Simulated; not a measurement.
This script for the program through its Python package starts 3 runs on CdTe, space group P6_3mc. What input does the engine get in each?

The script, `xc_cdte.py`:
```python
"""One structure of CdTe under several functionals."""

import warnings

import dft as az

CUTOFF = 470
OCCUPATIONS = "Fixed"
KMESH = (6, 6, 4)


def main() -> None:
    warnings.simplefilter("ignore", az.DeckWarning)

    crystal = (
        az.Lattice.from_parameters(4.633267, 4.633267, 7.602432, alpha=90, beta=90, gamma=120)
        .space_group(186)
        .atom("Cd", [1 / 3, 2 / 3, 0.000365])
        .atom("Te", [1 / 3, 2 / 3, 0.374635])
    )

    job = (
        crystal.calculation()
        .basis(CUTOFF)
        .pseudopotentials("paw")
        .occupations(OCCUPATIONS)
        .kpoints(*KMESH)
        .band_table()
    )

    rows = []
    for value in ["blyp", "pbesol", "lda"]:
        report = job.functional(value).run(threads=1).report
        rows.append((value, report["free_energy_ev"] / len(report["lattice"]["sites"]), report["n_iterations"], report["gap_by_band_count_ev"], report["n_kpoints"]))

    print("  functional   F/atom (eV)    iterations  gap by band count (eV)      k-points")
    for row in rows:
        print(f"{str(row[0]):>12s}  {row[1]:12.5f}  {row[2]:12d}  {row[3]:22.3f}  {row[4]:12d}")


if __name__ == "__main__":
    main()
```

Run 1:
```yaml
crystal:
  lattice:
    a: 4.633267
    b: 4.633267
    c: 7.602432
    alpha: 90.0
    beta: 90.0
    gamma: 120.0
  space_group: 186
  atoms:
    - { symbol: Cd, position: [0.3333333333333333, 0.6666666666666666, 0.000365] }
    - { symbol: Te, position: [0.3333333333333333, 0.6666666666666666, 0.374635] }
basis:
  ecutwfc: 470.0
kpoints:
  mp_grid:
    grid: [6, 6, 4]
hamiltonian:
  xc: blyp
  pseudopotentials:
    kind: paw
scf:
  occupations:
    method: fixed
output:
  eigenvalues: true
```

Run 2, against run 1:
```diff
-  xc: blyp
+  xc: pbesol
```

Run 3, against run 1:
```diff
-  xc: blyp
+  xc: lda
```

```console
$ python xc_cdte.py
  functional   F/atom (eV)    iterations  gap by band count (eV)      k-points
        blyp   -7634.14906             7                   0.590            21
      pbesol   -7543.16318             7                   0.585            21
         lda   -7472.87870             7                   0.434            21
```

Notes:
- Semilocal gaps usually lie well under measured ones.
- This cell is a computed structure, which may not be the phase found in nature.
- Levels are Kohn-Sham eigenvalues on this mesh, without spin-orbit coupling.
- Total energies of different functionals can't be compared; pressures, moments and gaps at this one structure can.
- Finished in 32 s on 1 thread of Arm Neoverse V2, with other jobs on the host, peak memory 0.47 GiB.
